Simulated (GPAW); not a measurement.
A run of GPAW 26.7.0 is set up as follows.

Contents of run.py:

```python
from ase.dft.bandgap import bandgap
from ase.io import read, write
from ase.units import Bohr, GPa
from gpaw import GPAW, PW
from gpaw.elf import elf_from_dft_calculation

atoms = read('HfTe2.xyz')

calc = GPAW(mode=PW(600),
            xc='PBE',
            kpts={'size': (8, 8, 4), 'gamma': True},
            occupations={'name': 'methfessel-paxton', 'order': 0, 'width': 0.028000000000000004},
            nbands=24,
            convergence={'density': 1e-05, 'energy': 1e-05},
            maxiter=150,
            txt='gpaw.txt')
atoms.calc = calc
energy = atoms.get_potential_energy()
forces = atoms.get_forces()
stress = atoms.get_stress()
calc.write('gs.gpw')
write('result.traj', atoms)
print(f'Energy: {energy:.6f} eV')
print('Forces (eV/A):')
print(forces.round(4))
print('Stress (GPa):', (stress / GPa).round(3))
print('Fermi level:', round(calc.get_fermi_level(), 4), 'eV')
print(f'Gap: {bandgap(calc)[0]:.4f} eV, direct: {bandgap(calc, direct=True)[0]:.4f} eV')

# fields on the real-space grid
write('density.cube', atoms, data=calc.get_pseudo_density() * Bohr**3)
write('potential.cube', atoms, data=calc.get_electrostatic_potential())
write('elf.cube', atoms, data=elf_from_dft_calculation(calc).data)
```

Contents of HfTe2.xyz:

```xyz
3
Lattice="3.9924001523 0.0000000000 0.0000000000 -1.9962000762 3.4575199540 0.0000000000 0.0000000000 0.0000000000 7.0323627100" Properties=species:S:1:pos:R:3 pbc="T T T"
Hf     0.0000000000      0.0000000000      0.0000000000
Te     1.9962000763      1.1525066512      5.2932548408
Te    -0.0000000002      2.3050133028      1.7391078692
```

Potentials or basis: GPAW PAW data sets (gpaw-data 1.2.1), pw.

Launch:

```sh
$ OMP_NUM_THREADS=1 python run.py
```

**Question.** What does it give for the largest force?

**Answer.** 0.204 eV/Å.

**Question.** Estimate the band gap on the k mesh.

**Answer.** None (metal or under the smearing width).

Forces on the atoms (eV/Å):
```
Hf   0.000  0.000  0.000
Te   0.000  0.000 -0.204
Te   0.000  0.000  0.204
```

Caveat: this functional lacks dispersion, which binds the layers, so the pressure and a relaxed spacing across them are unreliable. Spin-orbit coupling is left out, which matters for the levels of Hf, Te.

The PBE single point behind this (3 atoms in its input) took 49 s (wall time) on one thread of Arm Neoverse V1. The host was shared with other jobs.
